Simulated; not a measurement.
Relax this structure to zero stress and force, keeping its symmetry:

Space group P6_3/mmc (No. 194). a = 2.918 Å, b = 2.918 Å, c = 5.911 Å, α = 90.00°, β = 90.00°, γ = 120.00°
| atom | site | symmetry | x | y | z |
| --- | --- | --- | --- | --- | --- |
| Ta | 2a | -3m. | 0.0000 | 0.0000 | 0.0000 |
| N | 2c | -6m2 | 0.3333 | 0.6667 | 0.2500 |

The calculation used DFT PBE, scalar-relativistic, plane waves, PAW.

Plane waves to 420 eV, a k mesh through Γ of 18×18×8 on the computed 4-atom cell and Gaussian smearing (0.10 eV); no spin polarisation.

Question: What does it relax to?

Answer: The volume doesn't move by more than 0.01 Å³/atom to 10.90 Å³/atom, and the energy changes by under 0.1 meV/atom. Final structure:
```cif
data_structure
_symmetry_space_group_name_H-M 'P6_3/mmc'
_symmetry_Int_Tables_number 194
_cell_length_a 2.9171
_cell_length_b 2.9171
_cell_length_c 5.9150
_cell_angle_alpha 90.000
_cell_angle_beta 90.000
_cell_angle_gamma 120.000
_cell_volume 43.59
loop_
_atom_site_label
_atom_site_type_symbol
_atom_site_symmetry_multiplicity
_atom_site_Wyckoff_symbol
_atom_site_fract_x
_atom_site_fract_y
_atom_site_fract_z
_atom_site_occupancy
Ta1 Ta 2 a 0.00000 0.00000 0.00000 1
N1 N 2 c 0.33333 0.66667 0.25000 1
```

Course of the relaxation (steps run on the plane waves of an earlier cell, and the basis is chosen afresh near the end, so energy and pressure can step there; trial steps that raised the energy were taken back; energies are free energies):

```
step E − E_final (meV/atom) P (GPa) V (Å³/atom)
   1                     0.0     0.08        10.90
   2                     0.1     0.09        10.89
   3                     0.0     0.00        10.90
   4                     0.0     0.01        10.90
```

Spin–orbit coupling is left out, which can shift energies with elements as heavy as these.

A run of the PBE cell relaxation behind this (4 atoms in its input) needed 36 s of wall time on one thread of Arm Neoverse V1. Launch command: `dft run input.yaml --threads 1 --pin off --max-ram 2560MiB --backend cpu --events-out ev --progress --plain --runs-dir out`. The host was shared, and the program was a development build.
